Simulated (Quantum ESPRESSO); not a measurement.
**SnTe: equation of state with rPW86PBE+rVV10**

The system is SnTe.

```xyz
2
Lattice="0.0000 3.1509 3.1509 3.1509 0.0000 3.1509 3.1509 3.1509 0.0000" Properties=species:S:1:pos:R:3 pbc="T T T"
Te    3.1509    3.1509    3.1509
Sn    0.0000    0.0000    0.0000
```

- Program: Quantum ESPRESSO 7.5
- Task: equation of state
- Functional: rPW86PBE
- Dispersion: rVV10
- Potentials or basis: PseudoDojo 0.4.1 SR PBE standard
- Cutoff: 1088 eV
- Density cutoff: 4354 eV
- k mesh: 7 × 7 × 7
- Occupations: fermi-dirac, width 0.05 eV
- Spin: no spin polarisation

* Equilibrium volume: 33.86 Å³/atom (rough: see the caveat)
* Bulk modulus: 40 GPa (rough)

Energy against volume, from the lowest point:
| volume (Å³/atom) | energy (meV/atom) |
| --- | --- |
| 29.404 | 92.48 |
| 30.030 | 65.31 |
| 30.656 | 43.46 |
| 31.281 | 26.46 |
| 31.907 | 13.79 |
| 32.532 | 5.11 |
| 33.158 | 0.00 |

All runs of the series together: 5 min on 1 thread of Arm Neoverse V1, on a shared host.

Caveat: the potentials were made for another functional, which shifts forces and pressure; this odd mesh misses L, where the gap lies, so gap, dielectric constants and Born charges aren't listed; the minimum lies near or beyond the end of the volumes run. Spin-orbit coupling is left out, which matters for the levels of Te.
